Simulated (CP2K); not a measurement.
# HfS2 (P-3m1) in CP2K: notebook

Runs on HfS2. Level: PBE. Tasks: band structure.

Everything below comes from runs of CP2K 2026.2. Logs are shortened: lines on timing, memory, paths and dates and some standing lists are left out, and cuts for length are marked.

**Measured values to compare with.**

“Stress-Tuned Optical Transitions in Layered 1T-MX2 (M= Hf, Zr, Sn; X= S, Se) Crystals”, 2022, arxiv:2210.12074 quotes, for a bulk crystal of HfS2: band gap 1.96 eV (indirect).

From “Stress-Tuned Optical Transitions in Layered 1T-MX2 (M=Hf, Zr, Sn; X=S, Se) Crystals”, 2022, pmc:9565717, for a bulk crystal of HfS2: band gap 1.96 eV (indirect).

The runs below are set against these values where they give the same quantity.

## (1) Starting point

It takes space group P-3m1 (No. 164, trigonal). The conventional cell has a = 3.640 Å, b = 3.640 Å, c = 6.056 Å, α = 90.00°, β = 90.00°, γ = 120.00°. Hf (site symmetry -3m) is surrounded by 6 S at 2.54 Å. S (site symmetry 3m) is surrounded by 3 Hf at 2.54 Å.

The cell is a database's computed one.

## (2) Band structure, PBE

hfs2_bands.inp

```
&GLOBAL
  PROJECT hfs2_bands
  RUN_TYPE ENERGY_FORCE
  PRINT_LEVEL LOW
&END GLOBAL
&FORCE_EVAL
  METHOD QS
  STRESS_TENSOR ANALYTICAL
  &DFT
    BASIS_SET_FILE_NAME BASIS_MOLOPT_UCL
    BASIS_SET_FILE_NAME BASIS_MOLOPT
    POTENTIAL_FILE_NAME GTH_POTENTIALS
    &MGRID
      CUTOFF 500
      REL_CUTOFF 60
      NGRIDS 4
    &END MGRID
    &QS
      METHOD GPW
      EPS_DEFAULT 1.0E-9
    &END QS
    &KPOINTS
      SCHEME MONKHORST-PACK 8 8 5
      GAMMA_CENTERED T
      SYMMETRY T
      SYMMETRY_BACKEND SPGLIB
    &END KPOINTS
    &SCF
      SCF_GUESS ATOMIC
      EPS_SCF 1.0E-6
      MAX_SCF 100
      ADDED_MOS 15
      CHOLESKY OFF
      EPS_EIGVAL 1.0E-7
      &DIAGONALIZATION ON
        ALGORITHM STANDARD
      &END DIAGONALIZATION
      &MIXING ON
        METHOD BROYDEN_MIXING
        ALPHA 0.4
        BETA 1.5
        NBUFFER 8
      &END MIXING
      &SMEAR ON
        METHOD FERMI_DIRAC
        ELECTRONIC_TEMPERATURE [K] 580.226
      &END SMEAR
    &END SCF
    &XC
      &XC_FUNCTIONAL
        &GGA_X_PBE
        &END GGA_X_PBE
        &GGA_C_PBE
        &END GGA_C_PBE
      &END XC_FUNCTIONAL
    &END XC
    &PRINT
      &KPOINTS ON
      &END KPOINTS
      &MULLIKEN ON
      &END MULLIKEN
      &MO ON
        ENERGIES T
        OCCUPATION_NUMBERS T
        &EACH
          QS_SCF 0
        &END EACH
        ADD_LAST NUMERIC
      &END MO
      &LOWDIN ON
      &END LOWDIN
      &HIRSHFELD ON
        SHAPE_FUNCTION DENSITY
      &END HIRSHFELD
      &BAND_STRUCTURE
        FILE_NAME bands.bs
        ADDED_MOS 2
        &KPOINT_SET
          UNITS B_VECTOR
          NPOINTS 8
          SPECIAL_POINT GAMMA 0.00000000 0.00000000 0.00000000
          SPECIAL_POINT M 0.50000000 0.00000000 0.00000000
          SPECIAL_POINT K 0.33333333 0.33333333 0.00000000
          SPECIAL_POINT GAMMA 0.00000000 0.00000000 0.00000000
          SPECIAL_POINT A 0.00000000 0.00000000 0.50000000
          SPECIAL_POINT L 0.50000000 0.00000000 0.50000000
          SPECIAL_POINT H 0.33333333 0.33333333 0.50000000
          SPECIAL_POINT A 0.00000000 0.00000000 0.50000000
        &END KPOINT_SET
        &KPOINT_SET
          UNITS B_VECTOR
          NPOINTS 8
          SPECIAL_POINT L 0.50000000 0.00000000 0.50000000
          SPECIAL_POINT M 0.50000000 0.00000000 0.00000000
        &END KPOINT_SET
        &KPOINT_SET
          UNITS B_VECTOR
          NPOINTS 8
          SPECIAL_POINT K 0.33333333 0.33333333 0.00000000
          SPECIAL_POINT H 0.33333333 0.33333333 0.50000000
        &END KPOINT_SET
      &END BAND_STRUCTURE
    &END PRINT
  &END DFT
  &SUBSYS
    &CELL
      ABC 3.6396641800 3.6396641800 6.0555624700
      ALPHA_BETA_GAMMA 90.0000000000 90.0000000000 120.0000000002
      PERIODIC XYZ
    &END CELL
    &COORD
      SCALED
      Hf  0.0000000000 0.0000000000 0.0000000000
      S   0.3333333333 0.6666666667 0.2360479500
      S   0.6666666667 0.3333333333 0.7639520500
    &END COORD
    &KIND Hf
      BASIS_SET TZVP-MOLOPT-SR-GTH-q12
      POTENTIAL GTH-PBE-q12
    &END KIND
    &KIND S
      BASIS_SET TZVP-MOLOPT-GTH-q6
      POTENTIAL GTH-PBE-q6
    &END KIND
    &PRINT
      &ATOMIC_COORDINATES ON
      &END ATOMIC_COORDINATES
      &CELL ON
      &END CELL
      &SYMMETRY ON
      &END SYMMETRY
    &END PRINT
  &END SUBSYS
  &PRINT
    &FORCES ON
    &END FORCES
    &STRESS_TENSOR ON
    &END STRESS_TENSOR
  &END PRINT
&END FORCE_EVAL
```

Potentials or basis: GTH_POTENTIALS Hf GTH-PBE-q12, S GTH-PBE-q6; TZVP-MOLOPT-SR-GTH, TZVP-MOLOPT-GTH basis.

Launch:

```
$ OMP_NUM_THREADS=1 cp2k.psmp -i hfs2_bands.inp -o hfs2_bands.out
```

hfs2_bands.out:

```text

 CP2K| version string:                                       CP2K version 2026.2
 CP2K| Input file name                                            hfs2_bands.inp

 GLOBAL| Force Environment number                                              1
 GLOBAL| Basis set file name                                    BASIS_MOLOPT_UCL
 GLOBAL| Potential file name                                      GTH_POTENTIALS
 GLOBAL| MM Potential file name                                     MM_POTENTIAL
 GLOBAL| Coordinate file name                                      __STD_INPUT__
 GLOBAL| Method name                                                        CP2K
 GLOBAL| Project name                                                 hfs2_bands
 GLOBAL| Run type                                                   ENERGY_FORCE
 GLOBAL| FFT library                                                       FFTW3
[... 6 lines left out ...]
 GLOBAL| Total number of message passing processes                             1
 GLOBAL| Number of threads for this process                                    1
 GLOBAL| CPU model name                          Intel(R) Xeon(R) Platinum 8488C

 CELL| Volume [angstrom^3]:                                            69.471672
 CELL| Vector a [angstrom]:       3.640     0.000     0.000   |a| =     3.639664
 CELL| Vector b [angstrom]:      -1.820     3.152     0.000   |b| =     3.639664
 CELL| Vector c [angstrom]:       0.000     0.000     6.056   |c| =     6.055562
 CELL| Angle (b,c), alpha [degree]:                                    90.000000
 CELL| Angle (a,c), beta  [degree]:                                    90.000000
 CELL| Angle (a,b), gamma [degree]:                                   120.000000
 CELL| Numerically orthorhombic:                                              NO
 CELL| Periodicity                                                           XYZ

 CELL_REF| Volume [angstrom^3]:                                        69.471672
 CELL_REF| Vector a [angstrom     3.640     0.000     0.000   |a| =     3.639664
 CELL_REF| Vector b [angstrom    -1.820     3.152     0.000   |b| =     3.639664
 CELL_REF| Vector c [angstrom     0.000     0.000     6.056   |c| =     6.055562
 CELL_REF| Angle (b,c), alpha [degree]:                                90.000000
 CELL_REF| Angle (a,c), beta  [degree]:                                90.000000
 CELL_REF| Angle (a,b), gamma [degree]:                               120.000000
 CELL_REF| Numerically orthorhombic:                                          NO
 CELL_REF| Periodicity                                                       XYZ
[... 10 lines left out ...]

  Total number of            - Atomic kinds:                                   2
                             - Atoms:                                          3
                             - Shell sets:                                     3
                             - Shells:                                        25
                             - Primitive Cartesian functions:                 18
                             - Cartesian basis functions:                     77
                             - Spherical basis functions:                     69

  Maximum angular momentum of- Orbital basis functions:                        3
                             - Local part of the GTH pseudopotential:          2
                             - Non-local part of the GTH pseudopotential:      4

 MODULE QUICKSTEP: ATOMIC COORDINATES IN ANGSTROM

   Atom Kind Element         X             Y             Z       Z(eff)     Mass
      1    1 Hf   72      0.000000      0.000000      0.000000  12.0000 178.4900
      2    2 S    16     -0.000000      2.101361      1.429403   6.0000  32.0650
      3    2 S    16      1.819832      1.050681      4.626159   6.0000  32.0650

 Crystal Symmetry Information
       International Symbol:                                               P-3m1
       Point Group Symbol:                                                   -3m
       Schoenflies Symbol:                                                 D3d^3
       Number of Symmetry Operations:                                         12

 SCF PARAMETERS         Density guess:                                    ATOMIC
                        --------------------------------------------------------
                        max_scf:                                             100
[... 7 lines left out ...]
                        --------------------------------------------------------
                        level_shift [a.u.]:                             0.000000
                        added MOs                                        15    0
                        --------------------------------------------------------
                        Mixing method:                            BROYDEN_MIXING
[... 83 lines left out ...]
     7 Broy./Diag. 0.40E+00    1.9     0.00084419       -69.8564230854  7.08E-03
     8 Broy./Diag. 0.40E+00    1.9     0.00036801       -69.8583015860 -1.88E-03
     9 Broy./Diag. 0.40E+00    1.9     0.00012764       -69.8603315100 -2.03E-03
    10 Broy./Diag. 0.40E+00    2.0     0.00004716       -69.8612807285 -9.49E-04
    11 Broy./Diag. 0.40E+00    1.9     0.00002795       -69.8614618756 -1.81E-04
    12 Broy./Diag. 0.40E+00    1.9     0.00002296       -69.8613186203  1.43E-04
    13 Broy./Diag. 0.40E+00    2.0     0.00000482       -69.8613171700  1.45E-06
    14 Broy./Diag. 0.40E+00    2.0     0.00000624       -69.8613559446 -3.88E-05
    15 Broy./Diag. 0.40E+00    2.0     0.00000101       -69.8613778362 -2.19E-05
    16 Broy./Diag. 0.40E+00    2.0     0.00000051       -69.8613851845 -7.35E-06

  *** SCF run converged in    16 steps ***

  Electronic density on regular grids:        -23.9999999964        0.0000000036
  Core density on regular grids:               23.9999999738       -0.0000000262
  Total charge density on r-space grids:       -0.0000000225
  Total charge density g-space grids:          -0.0000000225

  Overlap energy of the core charge distribution:               0.00000000061556
  Self energy of the core charge distribution:               -120.89776790309064
  Core Hamiltonian energy:                                     26.12981538038896
  Hartree energy:                                              35.52233293557000
  Exchange-correlation energy:                                -10.61576558825237
  Electronic entropic energy:                                  -0.00000000975296
  Fermi energy:                                                 0.19028153474365

  Total energy:                                               -69.86138518452151
  Total energy (extrapolated to T->0):                        -69.86138517964503

 MO| EIGENVALUES AND OCCUPATION NUMBERS FOR K POINT 1
 MO|
 MO|  Index      Eigenvalue [a.u.]        Eigenvalue [eV]             Occupation
 MO|      1              -2.044601             -55.636417               2.000000
 MO|      2              -0.962118             -26.180562               2.000000
 MO|      3              -0.960249             -26.129713               2.000000
 MO|      4              -0.958961             -26.094664               2.000000
 MO|      5              -0.256886              -6.990218               2.000000
 MO|      6              -0.250793              -6.824436               2.000000
[... 454 lines left out ...]
 MO|     26               0.729448              19.849283               0.000000
 MO|     27               0.752813              20.485089               0.000000
 MO| Sum:                                                              24.000000
 MO| E(Fermi):            0.190282 a.u.          5.177824 eV

 [... the levels of further k-points ...]

 !-----------------------------------------------------------------------------!
                     Mulliken Population Analysis

 #  Atom  Element  Kind  Atomic population                           Net charge
       1     Hf       1         11.251661                              0.748339
       2     S        2          6.374157                             -0.374157
       3     S        2          6.374182                             -0.374182
 # Total charge                             24.000000                  0.000000

 !-----------------------------------------------------------------------------!

 !-----------------------------------------------------------------------------!
                           Hirshfeld Charges

  #Atom  Element  Kind  Ref Charge     Population                    Net charge
      1       Hf     1      12.000         11.625                         0.375
      2       S      2       6.000          6.187                        -0.187
      3       S      2       6.000          6.187                        -0.187

  Total Charge                                                            0.000
 !-----------------------------------------------------------------------------!

 LOWDIN POPULATION ANALYSIS

 #  Atom  Element  Kind  Atomic population                           Net charge
       1     Hf       1         12.933791                             -0.933791
       2     S        2          5.533104                              0.466896
       3     S        2          5.533104                              0.466896
 # Total charge                             24.000000                  0.000000

 KPOINTS| Band Structure Calculation
 KPOINTS| Number of k-point sets                                               3
 KPOINTS| Number of added MOs/bands                                            2
 KPOINTS| Number of k-points in set    1                                      57
 KPOINTS| In units of b-vector [2pi/Bohr]
 KPOINTS| Special point     1       GAMMA     0.000000     0.000000     0.000000
 KPOINTS| Special point     2           M     0.500000     0.000000     0.000000
 KPOINTS| Special point     3           K     0.333333     0.333333     0.000000
 KPOINTS| Special point     4       GAMMA     0.000000     0.000000     0.000000
 KPOINTS| Special point     5           A     0.000000     0.000000     0.500000
 KPOINTS| Special point     6           L     0.500000     0.000000     0.500000
 KPOINTS| Special point     7           H     0.333333     0.333333     0.500000
 KPOINTS| Special point     8           A     0.000000     0.000000     0.500000
 KPOINTS| Number of k-points in set    2                                       9
 KPOINTS| In units of b-vector [2pi/Bohr]
 KPOINTS| Special point     1           L     0.500000     0.000000     0.500000
 KPOINTS| Special point     2           M     0.500000     0.000000     0.000000
 KPOINTS| Number of k-points in set    3                                       9
 KPOINTS| In units of b-vector [2pi/Bohr]
 KPOINTS| Special point     1           K     0.333333     0.333333     0.000000
 KPOINTS| Special point     2           H     0.333333     0.333333     0.500000

 ENERGY| Total FORCE_EVAL ( QS ) energy [hartree]            -69.861386691642508

 FORCES| Atomic forces [hartree/bohr]
 FORCES|   Atom     x               y               z               |f|
 FORCES|      1 -2.07880202E-08  2.11998500E-08 -4.69253019E-08   5.55298062E-08
 FORCES|      2  1.64291990E-08 -2.72557369E-07  1.19559039E-03   1.19559043E-03
 FORCES|      3  4.33895992E-09  2.51398987E-07 -1.19554342E-03   1.19554345E-03
 FORCES| Sum    -1.98612615E-11  4.14672661E-11  4.84858961E-11
 FORCES| Total atomic force                                       6.68198023E-11

 STRESS| Analytical stress tensor [bar]
 STRESS|                        x                   y                   z
 STRESS|      x        3.27694556768E+03  -4.20775250054E-02  -1.31027136520E-03
 STRESS|      y       -4.20775250054E-02   3.27683177934E+03  -9.59920205224E-01
 STRESS|      z       -1.31027136520E-03  -9.59920205224E-01   1.24853520004E+04
 STRESS| 1/3 Trace                                             6.34637644913E+03
 STRESS| Determinant                                           1.34067698939E+11

 STRESS| Eigenvectors and eigenvalues of the analytical stress tensor [bar]
 STRESS|                        1                   2                   3
 STRESS| Eigenvalues   3.27681781972E+03   3.27695942723E+03   1.24853521004E+04
 STRESS|      x           0.312846620136      0.949803659853     -0.000000141814
 STRESS|      y           0.949803654688     -0.312846618450     -0.000104242610
 STRESS|      z           0.000099054379     -0.000032477252      0.999999994567
```

Wall time 38 s (1 thread of Intel Xeon Platinum 8488C (Sapphire Rapids), shared host); peak memory 0.42 GiB.

Results:

| Item | Value |
| --- | --- |
| Free energy | -1901.0250 eV |
| Pressure | 0.6 GPa |
| Largest force | 0.061 eV/Å |
| Band gap on the k mesh | 1.26 eV, indirect (least direct gap 1.97 eV) |
| Band gap along the path | 1.24 eV, indirect (least direct gap 2.03 eV) |
| Mulliken charges | Hf +0.75; S -0.37 e |
| Hirshfeld charges | Hf +0.38; S -0.19 e |

Forces in eV/Å, atoms in the order of the input:
```
Hf   0.000  0.000  0.000
S    0.000  0.000  0.061
S    0.000  0.000 -0.061
```

Levels at the corners of the path, in eV from the valence-band top:
```csv
point,band 8,band 9,band 10,band 11,band 12,band 13,band 14,band 15,band 16,band 17
Γ,-2.74,-2.74,-0.06,-0.06,-0.06,2.08,2.08,2.79,5.59,5.63
M,-2.83,-2.42,-2.34,-1.72,-1.24,1.38,4.13,4.16,6.50,6.52
K,-3.43,-3.43,-1.99,-1.99,-1.61,2.70,3.79,3.79,5.79,5.79
Γ,-2.74,-2.74,-0.06,-0.06,-0.06,2.08,2.08,2.79,5.59,5.63
A,-2.72,-2.72,-1.58,-0.14,-0.14,2.05,2.05,3.03,5.94,5.94
L,-3.29,-2.52,-2.23,-1.07,-0.88,1.24,4.12,4.20,6.09,6.47
H,-3.58,-3.58,-2.00,-1.72,-1.72,2.86,3.52,3.52,6.32,6.32
A,-2.72,-2.72,-1.58,-0.14,-0.14,2.05,2.05,3.03,5.94,5.94
L,-3.29,-2.52,-2.23,-1.07,-0.88,1.24,4.12,4.20,6.09,6.47
M,-2.83,-2.42,-2.34,-1.72,-1.24,1.38,4.13,4.16,6.50,6.52
K,-3.43,-3.43,-1.99,-1.99,-1.61,2.70,3.79,3.79,5.79,5.79
H,-3.58,-3.58,-2.00,-1.72,-1.72,2.86,3.52,3.52,6.32,6.32
```

Caveat: Mulliken charges move with the basis; spin-orbit coupling is left out, which moves the levels of the heavy elements; this functional lacks dispersion, which binds the layers, so the pressure and a relaxed spacing across them are unreliable; the basis of atomic orbitals isn't converged, which shifts pressures, moduli and gaps.

[end of part 1 of 3]
